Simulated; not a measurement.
Two runs on NbRu

The cell is the one relaxed in the Materials Project (mp-432), not relaxed further here; entries there can be hypothetical. The listed cell was then made from it by scaling, straining or moving an atom.

First run: DFT, r2SCAN, all-electron PAW with datasets made for the crystal, scalar-relativistic.

Command: `dft run input.yaml --threads 1 --pin off --max-ram 2048MiB --backend cpu --events-out ev --progress --plain --runs-dir out` The run took 51 s on 1 thread of Arm Neoverse V1, on a shared host, peak memory 0.85 GiB.

```yaml
crystal:
  lattice:
    - [3.1133600606, 0.0, 0.0]
    - [0.0, 3.1133600606, 0.0]
    - [0.0, 0.0, 3.492191913]
  atoms:
    - { symbol: Nb, position: [0.0, 0.0, 0.0] }
    - { symbol: Ru, position: [0.5, 0.5, 0.5] }
kpoints:
  mp_grid: { grid: [13, 13, 12] }
scf:
  occupations: { method: fermi_dirac, width: 0.03 }
hamiltonian:
  xc: r2scan
  pseudopotentials: { kind: all_electron, datasets: crystal }
output:
  forces: true
  stress: true
  eigenvalues: true
  efg: { contact_densities: true }
```

Result: converged; pressure -15.12 GPa; 11 SCF iterations.

Spin polarisation is left out, and whether a magnetic state lies lower isn't shown here.

The input is then changed:

```diff
@@ -8,10 +8,11 @@
     - { symbol: Ru, position: [0.5, 0.5, 0.5] }
 kpoints:
-  mp_grid: { grid: [13, 13, 12] }
+  mp_grid: { grid: [6, 6, 6] }
 scf:
   occupations: { method: fermi_dirac, width: 0.03 }
 hamiltonian:
-  xc: r2scan
+  xc: pbe
   pseudopotentials: { kind: all_electron, datasets: crystal }
+  dispersion: d4
 output:
   forces: true
```

Task: What does the second run give?

Result: It converged; pressure -15.48 GPa; 10 SCF iterations.
